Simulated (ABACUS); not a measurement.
# FeO (Wuestite) (Fm-3m) in ABACUS: further runs, part 2 of 2

ABACUS 3.10.1. The steps go on from the part before.

## 5. Equation of state, PBE, collinear spin, ferromagnetic start, 9.61 Å³/atom (volume scaled by 0.96)

The input, INPUT:

```
INPUT_PARAMETERS
suffix              FeO
calculation         scf
basis_type          lcao
pseudo_dir          ./
orbital_dir         ./
symmetry            1
dft_functional      pbe
ecutwfc             100
pseudo_rcut         10
nspin               2
nbands              14
ks_solver           genelpa
smearing_method     fd
smearing_sigma      0.00367493
scf_thr             1e-07
scf_nmax            100
mixing_type         broyden
mixing_beta         0.4
cal_force           1
cal_stress          1
out_mul             1
```

The input, STRU:

```
ATOMIC_SPECIES
Fe 55.8450 Fe_ONCV_PBE-1.2.upf
O 15.9990 O_ONCV_PBE-1.2.upf

NUMERICAL_ORBITAL
Fe_confined-atom_7au_2s1p1d.orb
O_confined-atom_6au_1s1p.orb

LATTICE_CONSTANT
1.8897261246

LATTICE_VECTORS
0.0000000000 2.1262694020 2.1262694020
2.1262694020 0.0000000000 2.1262694020
2.1262694020 2.1262694020 0.0000000000

ATOMIC_POSITIONS
Direct

Fe
0.0
1
0.0000000000 0.0000000000 0.0000000000 1 1 1 mag 3

O
0.0
1
0.5000000000 0.5000000000 0.5000000000 1 1 1 mag 0
```

The input, KPT:

```
K_POINTS
0
Gamma
10 10 10 0 0 0
```

Launch:

```
> OMP_NUM_THREADS=1 mpirun -np 4 abacus > log
```

The run converged, but some of its settings lie outside the range that counts as converged, so its numbers aren't taken as properties of the crystal.

Results:

| Property | Result |
| --- | --- |
| Free energy | -3651.5281 eV |
| Pressure | 19.8 GPa |
| Band gap on the k mesh | none (metal or under the smearing width) |
| Net moment | 3.59 μB per cell |
| Absolute moment | 3.59 μB per cell |
| Site moments | Fe +3.26; O +0.33 μB |
| Mulliken charges | Fe +0.84; O -0.84 e |

Caveat: the atomic orbitals were generated for these runs and aren't a published set; Mulliken charges move with the basis; the basis of atomic orbitals isn't converged, which shifts pressures, moduli and gaps; a cell with one magnetic atom can't hold antiferromagnetic order, which such compounds often take; semilocal functionals often make such compounds metallic where correlation or magnetic order opens a gap, which also shifts bond lengths.

## 6. Equation of state, PBE, collinear spin, ferromagnetic start, 9.81 Å³/atom (volume scaled by 0.98)

INPUT is that of step 5.

Changes to STRU since step 5:

```diff
@@ -12,5 +12,5 @@
 LATTICE_VECTORS
-0.0000000000 2.1262694020 2.1262694020
-2.1262694020 0.0000000000 2.1262694020
-2.1262694020 2.1262694020 0.0000000000
+0.0000000000 2.1409337923 2.1409337923
+2.1409337923 0.0000000000 2.1409337923
+2.1409337923 2.1409337923 0.0000000000
```

KPT is that of step 5.

Potentials or basis: SG15 ONCV 1.2 PBE, SZ LCAO (the cutoffs set its grid).

Launch:

```
> OMP_NUM_THREADS=1 mpirun -np 4 abacus > log
```

The run converged, but some of its settings lie outside the range that counts as converged, so its numbers aren't taken as properties of the crystal.

Results:

```yaml
Free_energy: -3651.5726 eV
Pressure: 15.9 GPa
Band_gap_on_the_k_mesh: none (metal or under the smearing width)
Net_moment: 3.70 μB per cell
Absolute_moment: 3.70 μB per cell
Site_moments: Fe +3.33; O +0.37 μB
Mulliken_charges: Fe +0.84; O -0.84 e
```

Caveat: the atomic orbitals were generated for these runs and aren't a published set; Mulliken charges move with the basis; the basis of atomic orbitals isn't converged, which shifts pressures, moduli and gaps; a cell with one magnetic atom can't hold antiferromagnetic order, which such compounds often take; semilocal functionals often make such compounds metallic where correlation or magnetic order opens a gap, which also shifts bond lengths.

## 7. Equation of state, PBE, collinear spin, ferromagnetic start, 10.01 Å³/atom

INPUT is that of step 6.

Changes to STRU since step 6:

```diff
@@ -12,5 +12,5 @@
 LATTICE_VECTORS
-0.0000000000 2.1409337923 2.1409337923
-2.1409337923 0.0000000000 2.1409337923
-2.1409337923 2.1409337923 0.0000000000
+0.0000000000 2.1554000000 2.1554000000
+2.1554000000 0.0000000000 2.1554000000
+2.1554000000 2.1554000000 0.0000000000
```

KPT is that of step 6.

Launch:

```
> OMP_NUM_THREADS=1 mpirun -np 4 abacus > log
```

The run converged, but some of its settings lie outside the range that counts as converged, so its numbers aren't taken as properties of the crystal.

Results:

```
Free energy            : -3651.6076 eV
Pressure               : 12.1 GPa
Band gap on the k mesh : none (metal or under the smearing width)
Net moment             : 3.77 μB per cell
Absolute moment        : 3.77 μB per cell
Site moments           : Fe +3.38; O +0.39 μB
Mulliken charges       : Fe +0.84; O -0.84 e
```

Caveat: the atomic orbitals were generated for these runs and aren't a published set; Mulliken charges move with the basis; the basis of atomic orbitals isn't converged, which shifts pressures, moduli and gaps; a cell with one magnetic atom can't hold antiferromagnetic order, which such compounds often take; semilocal functionals often make such compounds metallic where correlation or magnetic order opens a gap, which also shifts bond lengths.

## 8. Equation of state, PBE, collinear spin, ferromagnetic start, 10.21 Å³/atom (volume scaled by 1.02)

INPUT is that of step 7.

Changes to STRU since step 7:

```diff
@@ -12,5 +12,5 @@
 LATTICE_VECTORS
-0.0000000000 2.1554000000 2.1554000000
-2.1554000000 0.0000000000 2.1554000000
-2.1554000000 2.1554000000 0.0000000000
+0.0000000000 2.1696745882 2.1696745882
+2.1696745882 0.0000000000 2.1696745882
+2.1696745882 2.1696745882 0.0000000000
```

KPT is that of step 7.

Launch:

```
> OMP_NUM_THREADS=1 mpirun -np 4 abacus > log
```

The run converged, but some of its settings lie outside the range that counts as converged, so its numbers aren't taken as properties of the crystal.

Results:

```
Free energy            : -3651.6336 eV
Pressure               : 8.6 GPa
Band gap on the k mesh : none (metal or under the smearing width)
Net moment             : 3.83 μB per cell
Absolute moment        : 3.83 μB per cell
Site moments           : Fe +3.42; O +0.42 μB
Mulliken charges       : Fe +0.83; O -0.83 e
```

Caveat: the atomic orbitals were generated for these runs and aren't a published set; Mulliken charges move with the basis; the basis of atomic orbitals isn't converged, which shifts pressures, moduli and gaps; a cell with one magnetic atom can't hold antiferromagnetic order, which such compounds often take; semilocal functionals often make such compounds metallic where correlation or magnetic order opens a gap, which also shifts bond lengths.

## 9. Equation of state, PBE, collinear spin, ferromagnetic start, 10.41 Å³/atom (volume scaled by 1.04)

INPUT is that of step 8.

Changes to STRU since step 8:

```diff
@@ -12,5 +12,5 @@
 LATTICE_VECTORS
-0.0000000000 2.1696745882 2.1696745882
-2.1696745882 0.0000000000 2.1696745882
-2.1696745882 2.1696745882 0.0000000000
+0.0000000000 2.1837637790 2.1837637790
+2.1837637790 0.0000000000 2.1837637790
+2.1837637790 2.1837637790 0.0000000000
```

KPT is that of step 8.

Potentials or basis: SG15 ONCV 1.2 PBE, SZ LCAO (the cutoffs set its grid).

Launch:

```
> OMP_NUM_THREADS=1 mpirun -np 4 abacus > log
```

These settings aren't checked as converged: the numbers below hold their error.

Results:

* Free energy: -3651.6507 eV
* Pressure: 5.2 GPa
* Band gap on the k mesh: none (metal or under the smearing width)
* Net moment: 3.88 μB per cell
* Absolute moment: 3.88 μB per cell
* Site moments: Fe +3.45; O +0.43 μB
* Mulliken charges: Fe +0.83; O -0.83 e

Caveat: the atomic orbitals were generated for these runs and aren't a published set; Mulliken charges move with the basis; the basis of atomic orbitals isn't converged, which shifts pressures, moduli and gaps; a cell with one magnetic atom can't hold antiferromagnetic order, which such compounds often take; semilocal functionals often make such compounds metallic where correlation or magnetic order opens a gap, which also shifts bond lengths.

## 10. Equation of state, PBE, collinear spin, ferromagnetic start, 10.61 Å³/atom (volume scaled by 1.06)

INPUT is that of step 9.

Changes to STRU since step 9:

```diff
@@ -12,5 +12,5 @@
 LATTICE_VECTORS
-0.0000000000 2.1837637790 2.1837637790
-2.1837637790 0.0000000000 2.1837637790
-2.1837637790 2.1837637790 0.0000000000
+0.0000000000 2.1976734774 2.1976734774
+2.1976734774 0.0000000000 2.1976734774
+2.1976734774 2.1976734774 0.0000000000
```

KPT is that of step 9.

Launch:

```
> OMP_NUM_THREADS=1 mpirun -np 4 abacus > log
```

The run converged, but some of its settings lie outside the range that counts as converged, so its numbers aren't taken as properties of the crystal.

Results:

```
Free energy            : -3651.6598 eV
Pressure               : 2.1 GPa
Band gap on the k mesh : none (metal or under the smearing width)
Net moment             : 3.91 μB per cell
Absolute moment        : 3.91 μB per cell
Site moments           : Fe +3.47; O +0.44 μB
Mulliken charges       : Fe +0.83; O -0.83 e
```

Caveat: the atomic orbitals were generated for these runs and aren't a published set; Mulliken charges move with the basis; the basis of atomic orbitals isn't converged, which shifts pressures, moduli and gaps; a cell with one magnetic atom can't hold antiferromagnetic order, which such compounds often take; semilocal functionals often make such compounds metallic where correlation or magnetic order opens a gap, which also shifts bond lengths.

## 11. Equation of state, PBE, collinear spin, ferromagnetic start

No new run: the results of the series are fitted here.

The run converged, but some of its settings lie outside the range that counts as converged, so its numbers aren't taken as properties of the crystal.

Results:

```yaml
Equilibrium_volume: "10.75 Å³/atom (rough: see the caveat)"
Bulk_modulus: 157 GPa (rough)
```

Caveat: the atomic orbitals were generated for these runs and aren't a published set; the fit is doubtful: noisy points or a state that changes with volume; the minimum lies near or beyond the end of the volumes run; the basis of atomic orbitals isn't converged, which shifts pressures, moduli and gaps.
